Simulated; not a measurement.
Runs of the program on I. It takes space group Cmce (No. 64, orthorhombic). Conventional cell: a = 7.270 Å, b = 4.790 Å, c = 9.793 Å, α = 90.00°, β = 90.00°, γ = 90.00°. Around I (site symmetry m) lie 1 I at 2.68 Å.

```tsv
task	level	cell	smearing	gap on the mesh (eV)	pressure (GPa)	relaxed volume (Å³/atom)	largest force (eV/Å)
single point	PBE	as given	gaussian 0.026 eV	1.33	1.8	-	0.86
single point	PBE	as given	gaussian 0.021 eV	1.33	1.8	-	0.86
relaxation of cell and atoms	PBE+D4	relaxed	fermi-dirac 0.05 eV	0.88	0.0	39.29	-
single point	PBE	as given	gaussian 0.027 eV	1.33	1.8	-	0.86
single point	PBE	as given	gaussian 0.019 eV	1.33	1.8	-	0.86
single point	PBE	as given	gaussian 0.023 eV	1.33	1.8	-	0.86
relaxation of cell and atoms	PBEsol+D3(BJ)	relaxed	fermi-dirac 0.05 eV	(a)	0.0	35.70	-
single point	PBE	as given	gaussian 0.024 eV	1.33	1.8	-	0.86
```

Alike in all rows: potentials or basis built-in PAW; no spin polarisation; k mesh 7 × 7 × 3; cutoff (eV) 420.

Estimate the missing entries.

(a) 0.69.

Caveats: odd divisions of the mesh miss points on the zone boundary, where band edges often lie, so the gap on the mesh can be too wide; spin-orbit coupling is left out, which moves the levels of the heavy elements; the plane-wave basis is chosen anew once the cell has moved, so the energies of steps on either side of that aren't comparable (some runs); the volume moved by over 15 % (some runs); the volume moved by -16 % from the deposited cell, more than functionals usually miss (some runs); the PAW data sets come from PBE, with cores solved anew for the run's functional, which leaves a small shift of forces and pressure (some runs).

A k mesh can miss the band edges, and the runs leave out spin-orbit coupling on I.

Wall time of the runs with 4 atoms in the input: PBE single point (6 runs), 3.6 to 3.7 s each; PBE+D4 cell relaxation, 24 s; PBEsol+D3(BJ) cell relaxation, 30 s. They ran on 2 threads of Intel Xeon Platinum 8488C (Sapphire Rapids). Launch command: `dft run input.yaml --threads 2 --pin off --max-ram 5632MiB --backend cpu --events-out ev --progress --plain --runs-dir out`. This isn't a like-for-like benchmark. The hosts were shared with other jobs. The program was a development build.
